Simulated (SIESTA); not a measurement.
Crystal: MgZnO2.

```
CELL_PARAMETERS angstrom
3.30570 0.00000 0.00000
-1.65285 2.86282 0.00000
0.00000 0.00000 5.20910
ATOMIC_POSITIONS crystal
Zn 0.66667 0.33333 0.00318
Mg 0.33333 0.66667 0.49674
O 0.66667 0.33333 0.38934
O 0.33333 0.66667 0.88273
```

The cell comes from a database or a generator and needn't be the stable form of this composition.

Program: SIESTA 5.4.2. Alike in all runs: no spin polarisation; cell as given; k mesh 9 × 9 × 5; smearing fermi-dirac 0.05 eV; grid cutoff 800 Ry; energy shift 0.003 Ry.

Q: Order these runs on this cell by their pressure, lowest first.
A. level PBE; potentials or basis PseudoDojo 0.4 standard (PBE files), DZP (energy shift 0.003 Ry; two zetas on semicore shells)
B. level LDA; potentials or basis PseudoDojo 0.4 standard (LDA files), DZP (energy shift 0.003 Ry; two zetas on semicore shells)
C. level PBEsol; potentials or basis PseudoDojo 0.4 standard (PBEsol files), DZP (energy shift 0.003 Ry; two zetas on semicore shells)

A: B (-7.8 GPa), C (-3.4 GPa), A (1.1 GPa).

Caveats: short orbitals over semicore shells can move pressures by several GPa; the basis of atomic orbitals isn't converged, which shifts pressures, moduli and gaps.

Wall time of the runs with 4 atoms in the input: LDA band structure, 34 s; PBEsol band structure, 37 s; PBE single point, 38 s. They ran on one thread of Arm Neoverse V2. Launch command of the longest: `siesta < MgZnO2.fdf > MgZnO2.out 2>&1`. The times give a sense of scale, and aren't a controlled comparison. The hosts were shared, so the times are rough.
